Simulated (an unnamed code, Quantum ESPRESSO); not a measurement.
# Fitting the PBEsol energy curve of ScGa3

```cif
data_structure
_symmetry_space_group_name_H-M 'P 1'
_symmetry_Int_Tables_number 1
_cell_length_a 4.0950
_cell_length_b 4.0950
_cell_length_c 4.0950
_cell_angle_alpha 90.000
_cell_angle_beta 90.000
_cell_angle_gamma 90.000
_cell_volume 68.67
loop_
_atom_site_label
_atom_site_type_symbol
_atom_site_fract_x
_atom_site_fract_y
_atom_site_fract_z
_atom_site_occupancy
Ga1 Ga 0.50000 0.50000 0.00000 1
Ga2 Ga 0.50000 0.00000 0.50000 1
Ga3 Ga 0.00000 0.50000 0.50000 1
Sc1 Sc 0.00000 0.00000 0.00000 1
```

The cell was scaled at fixed shape and fractions and run with Quantum ESPRESSO, GBRV 1.5 PBEsol, cutoff 612 eV; PBEsol, k mesh 7 × 7 × 7 on the cell of 4 atoms, fermi-dirac occupations of 0.05 eV, no spin polarisation, no spin-orbit coupling. Energies are those that the program minimises, any entropy of the smearing included. For a metal such a mesh isn't converged to the digits shown.

```tsv
V (Å³/atom)	energy over the lowest row (meV/atom)
16.1373	2.87
16.4806	0.00
16.8239	?
17.1673	4.84
17.5106	11.53
17.8540	20.76
18.1973	32.18
```

Q: Fit the third-order Birch-Murnaghan form, give V0, B0 and B′, and predict the energy left open.

A: With y = (V0/V)^(2/3), E = E0 + (9 V0 B0/16) [(y - 1)³ B′ + (y - 1)² (6 - 4y)]. Least squares through the rows shown give V0 = 16.5717 Å³/atom, E0 = -0.09 meV, B0 = 78.54 GPa (1 eV/Å³ = 160.218 GPa) and B′ = 5.16, with a largest miss of 0.05 meV. At V = 16.8239 the form with these constants gives 0.82 meV; the run gave 0.86 meV an atom. Other set-ups at this level, from all their volumes (Å³/atom, GPa): unnamed code, all-electron LAPW, scalar-relativistic: V0 16.550, B0 78.15. Measured volume: 17.13 Å³/atom (arxiv:1205.6836), so the fit lies -3.3 % from it. The runs are for a static lattice.

Wall times with 4 atoms in the input: PBEsol equation of state in the unnamed code, 44 s on 2 threads of AMD EPYC 7R43 (Zen 3). Each time covers all that its run computed. The hosts were shared, so the times are rough. The unnamed code was a development build. Quantum ESPRESSO was version 7.5.
